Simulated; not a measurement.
Two states of KCrO2

```
K O Cr
1.0
     1.52385    0.87980    5.97086
    -1.52385    0.87980    5.97086
     0.00000   -3.51920   11.94172
K O Cr
2 4 2
Direct
  0.00000 0.00000 0.00000
  0.00000 0.00000 0.50000
  0.22410 0.22410 0.11205
  0.22410 0.22410 0.61205
  0.77590 0.77590 0.38795
  0.77590 0.77590 0.88795
  0.50000 0.50000 0.25000
  0.50000 0.50000 0.75000
```

The numbers come from plane-wave PAW DFT: r2SCAN, 500 eV, 7×7×4 (shifted by 0, 0, 0.5 steps) k points, fermi-dirac occupations (width 0.1 eV). Nothing was relaxed.

State A: Cr7 up, Cr8 up (collinear spin). State B: Cr7 down, Cr8 up (collinear spin).

Question: Which state is lower, and how do they differ?

Answer: State B is lower by 2.7 meV an atom at zero smearing.

| state | free energy (meV/atom) | largest moment in a small sphere (μB) | net moment (μB/cell) | gap on mesh (eV) | pressure (GPa) | largest force (eV/Å) |
| --- | --- | --- | --- | --- | --- | --- |
| A | 2.7 | 2.49 | 6.00 | 2.30 | -0.5 | 0.25 |
| B | 0.0 | 2.45 | 0.00 | 2.78 | -1.0 | 0.15 |

Origin: a database entry at a rescaled volume. Caveats: an odd or shifted mesh can miss the band edges, so this level's true gap may be smaller.

Run times: of two timed runs behind this (inputs of 8 atoms), the shorter needed 5.6 min of wall time and the longer 11 min, on one thread (processor not recorded). The program was a development build.
